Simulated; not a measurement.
# TaNi3 (I4/mmm): notebook

Runs on TaNi3. Level: PBEsol. Tasks: phonons, elastic constants.

Program: an electronic-structure code. These are calculated values, not measurements. Logs are shortened: lines on timing, memory, paths and dates and some standing lists are left out, and cuts for length are marked.

## Step 1: The crystal as given

The structure is tetragonal, space group I4/mmm (No. 139). The conventional cell has a = 3.627 Å, b = 3.627 Å, c = 7.455 Å, α = 90.00°, β = 90.00°, γ = 90.00°. Ta (site symmetry 4/mmm) has 12 Ni at 2.56 to 2.60 Å as nearest neighbours. Ni (site symmetry 4/mmm) is surrounded by 4 Ta at 2.56 Å and 8 Ni at 2.60 Å. Around Ni (site symmetry -4m2) lie 8 Ni at 2.56 to 2.60 Å and 4 Ta at 2.60 Å.

## Step 2: Phonons, PBEsol, collinear spin, ferromagnetic start

Input file input.yaml:

```yaml
crystal:
  lattice:
    - [-1.8135, 1.8135, 3.7275]
    - [1.8135, -1.8135, 3.7275]
    - [1.8135, 1.8135, -3.7275]
  atoms:
    - { symbol: Ta, position: [0.0, 0.0, 0.0] }
    - { symbol: Ni, position: [0.5, 0.5, 0.0], spin: 1.0 }
    - { symbol: Ni, position: [0.25, 0.75, 0.5], spin: 1.0 }
    - { symbol: Ni, position: [0.75, 0.25, 0.5], spin: 1.0 }
hamiltonian:
  xc: pbesol
  pseudopotentials: { kind: paw }
magnetization:
  spin_polarized: true
kpoints:
  mp_grid: { grid: [10, 10, 10] }
scf:
  occupations: { method: fermi_dirac, width: 0.05 }
phonons:
  method: dfpt
```

Potentials or basis: built-in PAW.

Launch:

```sh
dft run input.yaml --threads 2 --pin off --max-ram 5632MiB --backend cpu --events-out ev --progress --plain --runs-dir out
```

The program printed:

```text
Warning: RAYON_NUM_THREADS=2 ignored (pool sized by the plan → 2); use --threads N
zone centre: on kpoints.mp_grid the ground state, and the responses unless they are solved on pairs of k-points, stand on 171 of the mesh's 1000 k-points, reduced under 4 symmetry operations, with k and −k counted as one. Each operation leaves every solved displacement unchanged or reverses it
Engine: dft, x86_64-unknown-linux-gnu
Pseudopotentials: kind: paw
Pseudopotential: Ta, paw, valence charge 13, recommended cutoff 420 eV (normal), Ta.paw
Pseudopotential: Ni, paw, valence charge 18, recommended cutoff 420 eV (normal), Ni.paw
Functional definition: PBEsol
  exchange = pbesol_x
  correlation = pbesol_c
Crystal: 4 atoms, lattice volume = 49.036 Å³
Basis set: ecut = 420 eV, 977 PW (Γ), exchange–correlation on 64×64×64 points (8 copies of the dense FFT grid, shifted against one another)
Bands: 42, of which v1, the nominal top of the filled ones, is band 34 counted from 1 (33 counted from 0)
Symmetry: 16 space group operations
Space group: I4/mmm (ITA 139), of the structure as read, at distance tolerance 3.7e-5 Å
Magnetic group: BNS 139.531 (UNI 1191), of the structure as read, at distance tolerance 3.7e-5 Å
k-points: 102 of 1000
Non-local potential: Ta, projectors of the file, l = 0: 3, l = 1: 2, l = 2: 2, l = 3: 1
Non-local potential: Ni, projectors of the file, l = 0: 3, l = 1: 2, l = 2: 3, l = 3: 1
PAW form: soft (Blöchl's): semilocal exchange-correlation on the pseudo side does not see the compensation charge
PAW frozen core: Ta, regenerated for the run's functional, and the local potential with it (the file was generated under x = pbe(κ = 0.804, μ = 0.2195149727645171), c = pbe(β = 0.06672455060314922))
PAW frozen core: Ni, regenerated for the run's functional, and the local potential with it (the file was generated under x = pbe(κ = 0.804, μ = 0.2195149727645171), c = pbe(β = 0.06672455060314922))
PAW one-centre angular grid: Ta, 590 points (default); XC on 64 Gauss nodes
PAW one-centre angular grid: Ni, 590 points (default); XC on 64 Gauss nodes
Initial density: superposition of atomic densities (chi_scale 0.1, normalization cell)
Starting moments: Σ|m| = 3 μB on 3 of 4 sites
Initial wavefunctions: pseudopotential atomic-orbital guess
Functional: x = pbesol(κ = 0.804, μ = 0.12345679012345678), c = pbesol(β = 0.046)
SCF 1 converged in 12 iterations: F = -27222.948711 eV  dr2 = 5.49e-8
Bands: 41, of which v1, the nominal top of the filled ones, is band 34 counted from 1 (33 counted from 0)
k-points: 171 of 1000 (irreducible under 4 space group operations, time reversal used)
Initial density: read from a saved state, or passed on in memory by an earlier SCF of this step, an earlier step, the calling program or the single point that the run made first
Stability of the state it starts from, as read at its close in the collinear treatment: not read negative (Ritz values of 1 − χ₀K, real part plus size of imaginary part, from 0.81 to 1.1, by its mixing steps under the symmetry group of the SCF that read it); its run was given moments
iter 1 solved again at ethr=9.46e-8 eV; its pass at ethr=3.10e-3 eV (dr2=6.34e-5 eV) is discarded
SCF iter   1: F=—  HF=-27222.948710 eV  |F-HF|=—  |Δ(HF+E_count)|=         —  Δρ=6.49e-6 (↑6.49e-6 ↓6.49e-6)  dr2=6.34e-8  dr2_m=0.00e0  M=0.000 μB ∫|m|=0.000 μB  β_m=0.30  ethr=9.46e-8  ⟨swp⟩=3.1  Hψ=43071  notcnv=0
preconditioner: auto → Kerker (q_TF=auto, 2.874 Å⁻¹)  [metal: Δε(μ)=0.029 eV  Ē_g=6.241 eV  σ=0.050 eV  W_gap=0.14  n_scr=14 (ndim 8)  ℏωp=31.4 eV  f_vac=0.000  D(μ)=1.34/eV (n_scr^D=10)]
spin=Collinear: Kerker preconditioning applied to the charge; magnetization (m = ρ↑ − ρ↓) channel mixes plain (no charge-response kernel on spin).
SCF iter   2: F=—  HF=-27222.948711 eV  |F-HF|=—  |Δ(HF+E_count)|=   1.17e-6  Δρ=6.17e-6 (↑6.17e-6 ↓6.17e-6)  dr2=5.08e-8  dr2_m=0.00e0  M=0.000 μB ∫|m|=0.000 μB  β_m=0.23  ethr=9.46e-11  ⟨swp⟩=2.4  Hψ=13265  notcnv=0
SCF iter   3: F=—  HF=-27222.948711 eV  |F-HF|=—  |Δ(HF+E_count)|=   4.13e-9  Δρ=9.72e-7 (↑9.72e-7 ↓9.72e-7)  dr2=1.35e-9  dr2_m=0.00e0  M=0.000 μB ∫|m|=0.000 μB  β_m=0.21  ethr=7.58e-11  ⟨swp⟩=1.4  Hψ=7107  notcnv=0
SCF iter   4: F=—  HF=-27222.948711 eV  |F-HF|=—  |Δ(HF+E_count)|=  1.35e-10  Δρ=4.50e-7 (↑4.50e-7 ↓4.50e-7)  dr2=3.39e-10  dr2_m=0.00e0  M=0.000 μB ∫|m|=0.000 μB  β_m=0.51  ethr=2.02e-12  ⟨swp⟩=1.4  Hψ=7703  notcnv=0
SCF iter   5: F=—  HF=-27222.948711 eV  |F-HF|=—  |Δ(HF+E_count)|=  6.91e-11  Δρ=5.74e-7 (↑5.74e-7 ↓5.74e-7)  dr2=4.40e-10  dr2_m=0.00e0  M=0.000 μB ∫|m|=0.000 μB  β_m=0.60  ethr=1.00e-12  ⟨swp⟩=2.0  Hψ=12055  notcnv=0
SCF iter   6: F=—  HF=-27222.948711 eV  |F-HF|=—  |Δ(HF+E_count)|=  3.64e-11  Δρ=3.40e-7 (↑3.40e-7 ↓3.40e-7)  dr2=1.73e-10  dr2_m=0.00e0  M=0.000 μB ∫|m|=0.000 μB  β_m=0.80  ethr=1.00e-12  ⟨swp⟩=1.0  Hψ=7013  notcnv=0
SCF iter   7: F=-27222.948711 eV  HF=-27222.948711 eV  |F-HF|=0.00e0  |Δ(HF+E_count)|=  2.18e-11  Δρ=3.63e-8 (↑3.63e-8 ↓3.63e-8)  dr2=1.63e-12  dr2_m=0.00e0  M=0.000 μB ∫|m|=0.000 μB  ethr=1.00e-12  ⟨swp⟩=4.2  Hψ=32413  notcnv=0
SCF 2 converged in 7 iterations: F = -27222.948711 eV  dr2 = 1.63e-12
DFPT response loops at Γ: preconditioner auto → Kerker (q_TF=auto, 2.874 Å⁻¹) (partly filled bands, converged f_vac=0.000); β = 1.00, the filter's whole step (`scf.mixing.beta` (0.30) is not read by the response loops under this deck's `scf.mixing.preconditioner`; to damp them name `kerker` or `kerker_dos`, under which they read `scf.mixing.beta`, and type it under 1.00, their step now; both keys bind the ground state too); Broyden in place of MSR1
SCF converged after 7 iterations
Magnetization: 0.0000 μB (33.5000 up, 33.5000 down)
Absolute magnetization: 0.0000 μB (∫|ρ↑−ρ↓|)
Spin contamination: 0.0000 ħ² per cell (⟨S²⟩ above its minimum at these occupations)
Per-site moments (μB) at R_I (Å): [(0.0, 1.0579289718374882), (0.0, 1.0579289718374882), (0.0, 1.0579289718374882), (0.0, 1.0579289718374882)]
Free energy (F): -27222.948711 eV
Harris-Foulkes:  -27222.948711 eV  (|F-HF|=0.00e0)
Internal energy: -27222.937100 eV  (E = F + TS)
E sigma→0 (E₀):  -27222.942905 eV
Entropy (-TS):   -0.011611 eV (-2.903 meV/atom)
Fermi energy:    19.184206 eV
--- Per-component energies (eV) ---
  E_band       = -911.880962
  E_kinetic    = 1217.110426
  E_local      = -11426.158573  (includes V_loc(G=0)·N_el)
  E_nonlocal   = 1922.748573
  E_hartree    = 4795.783771
  E_xc         = -472.109248
  E_vxc        = -534.034868  (∫ρ·V_xc dr)
  E_paw        = -13055.648995  (= ΣΔE_a)
  E_vpaw       = -1683.115797  (= ΣTr[D̂ρ^β])
  E_aug_tail   = 0.001642  (compensation charges beyond the density's cutoff)
  E_ewald      = -10205.470208
  E_core_change = 0.805513  (= ΣΔE_core)
  E_smearing   = -0.011611  (= −TS)
  E_closure    = 0.000000  (closes the sum)
  Σ components = -27222.948711   (vs F -27222.948711, Δ=0.00e0)
--- Band table (eV; the first three rows and the last of 342) ---
  k-point 0 ↑: bands = ["-83.8392", "-83.8212", "-83.8166", "-48.8864", "-44.4741", "-44.4741", "-44.4293", "-44.4043", "-44.3790", "-44.3790", "-44.3005", "-44.3005", "-44.1676", "-15.3916", "-15.3916", "-15.3882", "9.9799", "14.2665", "14.8340", "15.0518", "15.7832", "16.3964", "16.3964", "16.5210", "16.5210", "16.9517", "17.2490", "17.2490", "17.7093", "17.9592", "18.2853", "18.8595", "20.2901", "20.3084", "20.4875", "20.4875", "21.2162", "22.9090", "26.8183", "26.8183", "27.5600"]
  k-point 1 ↑: bands = ["-83.8384", "-83.8213", "-83.8174", "-48.8864", "-44.4763", "-44.4738", "-44.4278", "-44.4029", "-44.3805", "-44.3711", "-44.3086", "-44.3000", "-44.1678", "-15.4021", "-15.3979", "-15.3877", "10.2679", "14.4448", "15.0317", "15.1620", "15.8816", "16.0911", "16.3460", "16.5258", "16.6079", "17.0233", "17.1717", "17.2796", "17.7351", "17.9620", "18.2202", "18.7371", "19.3194", "20.0807", "20.3430", "20.4411", "22.0767", "22.5863", "26.7154", "26.8668", "27.2006"]
  k-point 2 ↑: bands = ["-83.8361", "-83.8217", "-83.8192", "-48.8861", "-44.4815", "-44.4733", "-44.4236", "-44.3995", "-44.3843", "-44.3502", "-44.3298", "-44.2987", "-44.1682", "-15.4263", "-15.4144", "-15.3866", "11.0872", "14.8928", "15.4029", "15.4235", "15.5835", "15.9137", "16.1670", "16.7438", "16.8560", "17.1040", "17.1652", "17.4003", "17.5834", "17.9144", "18.0552", "18.1500", "18.5919", "19.6108", "20.1837", "20.3325", "21.0005", "23.8415", "25.8842", "25.9720", "27.0051"]
  k-point 170 ↓: bands = ["-83.8318", "-83.8286", "-83.8167", "-48.8885", "-44.4799", "-44.4799", "-44.4174", "-44.4033", "-44.3715", "-44.3715", "-44.3023", "-44.3023", "-44.1770", "-15.4077", "-15.3905", "-15.3905", "12.4266", "13.2909", "13.8357", "14.7851", "15.0889", "15.0889", "15.8353", "16.1278", "17.1949", "17.7432", "17.7432", "17.7545", "18.2633", "18.2633", "18.3642", "18.4175", "18.8586", "20.8450", "21.6823", "21.7675", "21.7675", "22.1356", "22.1356", "22.7342", "29.6752"]
--- Phonons (Γ-DFPT): 6 representative perturbations + reference, on 171 of 1000 k-points (Σ response iterations 39) ---
  k mesh reduced under 4 symmetry operations, with k and −k counted as one. Each operation leaves every solved displacement unchanged or reverses it
  ASR residual: 6.592e-4 → 0.000e0 eV/Å²; symmetrization residual: 2.146e-5 eV/Å²
  ASR residual per site (eV/Å²): 3.70e-4 3.16e-4 6.59e-4 6.59e-4
  Γ frequencies (cm⁻¹): 0.00 0.00 0.00 156.55 176.91 176.91 203.95 203.95 210.87 221.42 239.49 239.49
  non-analytic LO–TO correction: not included (Born effective charges unavailable; polar crystals: no LO–TO splitting at Γ)
```

Wall time 6.3 min (2 threads of Intel Xeon Platinum 8488C (Sapphire Rapids), shared host); peak memory 2 GiB.

Results:

* Free energy: -27222.9487 eV
* Band gap on the k mesh: none (metal or under the smearing width)
* Net moment: 0.00 μB per cell
* Absolute moment: 0.00 μB per cell
* Highest phonon frequency at Γ: 239 cm⁻¹

Phonon frequencies in cm⁻¹ (negative: imaginary):
| q point | frequencies |
| --- | --- |
| (0.000, 0.000, 0.000) | 0 0 0 157 177 177 204 204 211 221 239 239 |

Caveat: the PAW data sets come from PBE, with cores solved anew for the run's functional, which leaves a small shift of forces and pressure. Spin-orbit coupling is left out, which matters for the levels of Ta.

## Step 3: Elastic constants, PBEsol, collinear spin, ferromagnetic start

input.yaml: that of step 2 with these lines changed.

```diff
@@ -19,3 +19,7 @@
   occupations: { method: fermi_dirac, width: 0.05 }
-phonons:
-  method: dfpt
+output:
+  forces: true
+  stress: true
+elastic:
+  mode: clamped_ion
+  stencil: two_point
```

Potentials or basis: built-in PAW.

Launch:

```sh
dft run input.yaml --threads 2 --pin off --max-ram 5632MiB --backend cpu --events-out ev --progress --plain --runs-dir out
```

It took 2 min on 2 threads of Intel Xeon Platinum 8488C (Sapphire Rapids), shared host; peak memory 1.1 GiB.

It converged, with:

```yaml
Free_energy: -27222.9487 eV
Pressure: -6.8 GPa
Band_gap_on_the_k_mesh: none (metal or under the smearing width)
Net_moment: 0.00 μB per cell
Absolute_moment: 0.00 μB per cell
Voigt_bulk_modulus: 215 GPa
```

Stress tensor (GPa, compression positive):
```
-7.00  0.00  0.00
 0.00 -7.00  0.00
 0.00  0.00 -6.34
```

Levels at points of the mesh, in eV from the Fermi level:
Spin up:
```csv
k point,band 29,band 30,band 31,band 32,band 33,band 34,band 35,band 36,band 37,band 38
"(0.00, 0.00, 0.00)",-1.47,-1.23,-0.90,-0.32,1.11,1.12,1.30,1.30,2.03,3.72
"(0.00, 0.00, -0.50)",-1.56,-1.28,-1.16,-0.71,-0.31,0.16,0.88,0.97,1.44,1.85
"(0.00, -0.50, 0.00)",-1.56,-1.42,-1.36,-0.92,-0.76,-0.46,0.31,1.93,2.37,2.86
"(-0.50, -0.50, -0.50)",-0.92,-0.92,-0.82,-0.77,-0.33,1.66,2.50,2.58,2.58,2.95
```
Spin down:
```csv
k point,band 30,band 31,band 32,band 33,band 34,band 35,band 36,band 37
"(0.00, 0.00, 0.00)",-1.23,-0.90,-0.32,1.11,1.12,1.30,1.30,2.03
"(0.00, 0.00, -0.50)",-1.28,-1.16,-0.71,-0.31,0.16,0.88,0.97,1.44
"(0.00, -0.50, 0.00)",-1.42,-1.36,-0.92,-0.76,-0.46,0.31,1.93,2.37
"(-0.50, -0.50, -0.50)",-0.92,-0.82,-0.77,-0.33,1.66,2.50,2.58,2.58
```

Elastic tensor in Voigt notation (GPa, ions clamped, in the Cartesian axes of the cell as first typed):
```
298 186 161   0   0   0
186 298 161   0   0   0
162 162 318   0   0   0
  0   0   0 125   0   0
  0   0   0   0 125   0
  0   0   0   0   0 126
```

Caveat: the cell is more than 3 GPa from zero pressure, which shifts response properties; elastic constants of metals need much finer meshes, so these are rough; the PAW data sets come from PBE, with cores solved anew for the run's functional, which leaves a small shift of forces and pressure. Spin-orbit coupling is left out, which matters for the levels of Ta.
